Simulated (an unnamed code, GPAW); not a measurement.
This is a calculation of MnIr for GPAW 26.7.0 (ASE script). 

Contents of run.py:

```python
from ase import Atoms
from ase.dft.bandgap import bandgap
from ase.io import write
from ase.units import Bohr, GPa
from gpaw import GPAW, PW, setup_paths
from gpaw.elf import elf_from_dft_calculation

setup_paths.insert(0, '.')

atoms = Atoms(['Ir', 'Mn'],
              cell=[[2.7258966415, 0.0, 0.0],
                    [0.0, 2.7258966415, 0.0],
                    [0.0, 0.0, 3.643]],
              scaled_positions=[[0.0, 0.0, 0.0],
                                [0.5, 0.5, 0.5]],
              pbc=True)
atoms.set_initial_magnetic_moments([0.6, 4.0])

calc = GPAW(mode=PW(600),
            xc='PBEsol',
            kpts={'size': (10, 10, 7), 'gamma': True},
            occupations={'name': 'fermi-dirac', 'width': 0.05},
            nbands=28,
            convergence={'density': 1e-05, 'energy': 1e-05},
            maxiter=150,
            txt='gpaw.txt')
atoms.calc = calc
energy = atoms.get_potential_energy()
forces = atoms.get_forces()
stress = atoms.get_stress()
calc.write('gs.gpw')
write('result.traj', atoms)
print(f'Energy: {energy:.6f} eV')
print('Forces (eV/A):')
print(forces.round(4))
print('Stress (GPa):', (stress / GPa).round(3))
print('Moments:', calc.get_magnetic_moments().round(3))
print('Fermi level:', round(calc.get_fermi_level(), 4), 'eV')
print(f'Gap: {bandgap(calc)[0]:.4f} eV, direct: {bandgap(calc, direct=True)[0]:.4f} eV')

# fields on the real-space grid
write('density.cube', atoms, data=calc.get_pseudo_density() * Bohr**3)
write('potential.cube', atoms, data=calc.get_electrostatic_potential())
write('spin.cube', atoms, data=(calc.get_pseudo_density(spin=0) - calc.get_pseudo_density(spin=1)) * Bohr**3)
write('elf.cube', atoms, data=elf_from_dft_calculation(calc).data)
```

Potentials or basis: PAW data sets generated in the run's folder for this functional, pw.

Run with:

```sh
$ gpaw-setup -f PBEsol Ir Mn
$ OMP_NUM_THREADS=1 python run.py
```

Task: Set up the same calculation for the unnamed code. Potentials or basis there: all-electron LAPW, scalar-relativistic.

Result: As run (cutoffs and basis follow the program's own potentials, and thresholds, step limits or extra output files can differ):

File input.yaml:

```yaml
crystal:
  lattice:
    - [2.7258966415, 0.0, 0.0]
    - [0.0, 2.7258966415, 0.0]
    - [0.0, 0.0, 3.643]
  atoms:
    - { symbol: Ir, position: [0.0, 0.0, 0.0], spin: 0.6 }
    - { symbol: Mn, position: [0.5, 0.5, 0.5], spin: 4.0 }
kpoints:
  mp_grid: { grid: [10, 10, 7] }
scf:
  occupations: { method: fermi_dirac, width: 0.05 }
hamiltonian:
  xc: pbesol
  pseudopotentials: { kind: all_electron, lapw: { basis_error: 0.001 } }
magnetization:
  spin_polarized: true
output:
  forces: true
  stress: true
  eigenvalues: true
  populations: true
```

Potentials or basis: all-electron LAPW, scalar-relativistic.

The run is started by

```bash
$ dft run input.yaml --threads 2 --pin off --max-ram 6144MiB --backend cpu --events-out ev --progress --plain --runs-dir out
```

Both were run:

|  | GPAW | unnamed code |
| --- | --- | --- |
| Pressure | -20.1 GPa | -20.2 GPa |
| Net moment | 1.53 μB per cell | 1.56 μB per cell |

Where the unnamed code's input types no cutoff or centring, it takes its own default and a Γ-centred mesh.

The magnetic state is the one that the start led to; the real crystal's order can differ.

The cell lies far from this level's equilibrium.

Pressure is positive in compression.

Wall time with 2 atoms in the input: PBEsol single point in the unnamed code, 1.9 min on 2 threads of AMD EPYC (Zen 3). Time covers all that its run computed. The hosts were shared with other jobs. The unnamed code was a development build.
